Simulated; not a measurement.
# ZrS: one input, then a changed one

The cell is COD entry 9008781, as deposited and not checked against the literature; nothing was relaxed. It differs from other determinations.

First run: DFT, PBE, PAW with the program's default frozen-core files, fully relativistic files with spin-orbit coupling.

Command: `dft run input.yaml --threads 1 --pin off --max-ram 2048MiB --backend cpu --events-out ev --progress --plain --runs-dir out` The run took 20 s on 1 thread of Arm Neoverse V1, with other jobs on the host, peak memory 0.53 GiB.

```yaml
crystal:
  lattice:
    - [0.0, 2.625, 2.625]
    - [2.625, 0.0, 2.625]
    - [2.625, 2.625, 0.0]
  atoms:
    - { symbol: Zr, position: [0.0, 0.0, 0.0] }
    - { symbol: S, position: [0.5, 0.5, 0.5] }
kpoints:
  mp_grid: { grid: [9, 9, 9] }
  band_path:
    path:
      - [0.0, 0.0, 0.0]
      - [0.5, 0.0, 0.5]
      - [0.625, 0.25, 0.625]
      - [0.375, 0.375, 0.75]
      - [0.0, 0.0, 0.0]
      - [0.5, 0.5, 0.5]
      - [0.5, 0.25, 0.75]
      - [0.5, 0.0, 0.5]
    npoints: 5
scf:
  occupations: { method: fermi_dirac, width: 0.03 }
hamiltonian:
  xc: pbe
  pseudopotentials: { kind: paw_fr }
output:
  forces: true
  stress: true
  eigenvalues: true
  efg: { contact_densities: true }
magnetization:
  noncollinear: true
  spin_orbit: true
```

Result: converged; pressure -1.69 GPa; no gap on the k mesh; 6 SCF iterations.

The input is then changed:

```diff
@@ -8,5 +8,5 @@
     - { symbol: S, position: [0.5, 0.5, 0.5] }
 kpoints:
-  mp_grid: { grid: [9, 9, 9] }
+  mp_grid: { grid: [6, 6, 6] }
   band_path:
     path:
@@ -21,5 +21,5 @@
     npoints: 5
 scf:
-  occupations: { method: fermi_dirac, width: 0.03 }
+  occupations: { method: tetrahedron_uncorrected }
 hamiltonian:
   xc: pbe
@@ -30,6 +30,12 @@
   eigenvalues: true
   efg: { contact_densities: true }
+  write_density: true
+  write_potential: true
+  elf: true
+  volumetric_format: npy
 magnetization:
   noncollinear: true
   spin_orbit: true
+basis:
+  ecutrho_ratio: 6
```

Task: Predict the outcome of the changed run.

Result: It converged; energy at zero smearing +104.7 meV/atom from the first run; pressure -0.20 GPa; no gap on the k mesh; 7 SCF iterations.
